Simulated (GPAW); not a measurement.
Here is a GPAW 26.7.0 calculation.

Contents of run.py:

```python
from ase.dft.bandgap import bandgap
from ase.io import read, write
from ase.units import GPa
from gpaw import GPAW, PW

atoms = read('SrFeO3.cif')
atoms.set_initial_magnetic_moments([0.0, 3.0, 0.0, 0.0, 0.0])

calc = GPAW(mode=PW(800),
            xc='PBE',
            kpts={'size': (5, 5, 5), 'gamma': True},
            occupations={'name': 'fermi-dirac', 'width': 0.05},
            setups={'Fe': ':d,3.5'},
            nbands=33,
            convergence={'density': 1e-05, 'energy': 1e-05},
            maxiter=150,
            txt='gpaw.txt')
atoms.calc = calc
energy = atoms.get_potential_energy()
forces = atoms.get_forces()
stress = atoms.get_stress()
calc.write('gs.gpw')
write('result.traj', atoms)
print(f'Energy: {energy:.6f} eV')
print('Forces (eV/A):')
print(forces.round(4))
print('Stress (GPa):', (stress / GPa).round(3))
print('Moments:', calc.get_magnetic_moments().round(3))
print('Fermi level:', round(calc.get_fermi_level(), 4), 'eV')
print(f'Gap: {bandgap(calc)[0]:.4f} eV, direct: {bandgap(calc, direct=True)[0]:.4f} eV')

path = atoms.cell.bandpath('GXMGRX,MR', npoints=60, eps=1e-4)
bs_calc = calc.fixed_density(kpts=path, symmetry='off', nbands=48,
                             convergence={'bands': 'CBM+6.0', 'eigenstates': 1e-6}, txt='bands.txt')
bs = bs_calc.band_structure()
bs.write('bs.json')
print(f'Gap on the path: {bandgap(bs_calc)[0]:.4f} eV')
```

Contents of SrFeO3.cif:

```cif
data_SrFeO3
_cell_length_a 3.82881379
_cell_length_b 3.82881379
_cell_length_c 3.82881379
_cell_angle_alpha 90.00000000
_cell_angle_beta 90.00000000
_cell_angle_gamma 90.00000000
_space_group_name_H-M_alt 'Pm-3m'
_space_group_name_Hall '-P 4 2 3'
_space_group_IT_number 221
loop_
_space_group_symop_operation_xyz
'x,y,z'
'-x,-y,-z'
'-y,x,z'
'y,-x,-z'
'-x,-y,z'
'x,y,-z'
'y,-x,z'
'-y,x,-z'
'x,-y,-z'
'-x,y,z'
'-y,-x,-z'
'y,x,z'
'-x,y,-z'
'x,-y,z'
'y,x,-z'
'-y,-x,z'
'z,x,y'
'-z,-x,-y'
'z,-y,x'
'-z,y,-x'
'z,-x,-y'
'-z,x,y'
'z,y,-x'
'-z,-y,x'
'-z,x,-y'
'z,-x,y'
'-z,-y,-x'
'z,y,x'
'-z,-x,y'
'z,x,-y'
'-z,y,x'
'z,-y,-x'
'y,z,x'
'-y,-z,-x'
'x,z,-y'
'-x,-z,y'
'-y,z,-x'
'y,-z,x'
'-x,z,y'
'x,-z,-y'
'-y,-z,x'
'y,z,-x'
'-x,-z,-y'
'x,z,y'
'y,-z,-x'
'-y,z,x'
'x,-z,y'
'-x,z,-y'
loop_
_atom_site_label
_atom_site_type_symbol
_atom_site_symmetry_multiplicity
_atom_site_Wyckoff_symbol
_atom_site_fract_x
_atom_site_fract_y
_atom_site_fract_z
_atom_site_occupancy
Sr1 Sr 1 a 0.0000000000 0.0000000000 0.0000000000 1
Fe1 Fe 1 b 0.5000000000 0.5000000000 0.5000000000 1
O1 O 3 c 0.5000000000 0.5000000000 0.0000000000 1
```

Potentials or basis: GPAW PAW data sets (gpaw-data 1.2.1), pw.

The run is started by

```sh
$ OMP_NUM_THREADS=1 python run.py
```

(1) What does it give for the net moment?

(2) Estimate the pressure.

(3) Predict the band gap along the path.

(4) Predict the site moments.

## Answers

(1) 4.01 μB per cell.

(2) 10.2 GPa.

(3) none (metal or under the smearing width).

(4) Sr +0.01; Fe +3.70; O +0.05 μB.

Caveat: a cell with one magnetic atom can't hold antiferromagnetic order, which such compounds often take.

Cost: the PBE+U band structure behind this (5 atoms in its input) took 2.5 min on one thread of AMD EPYC 7B13 (Zen 3). The host was shared with other jobs, which can slow a run.
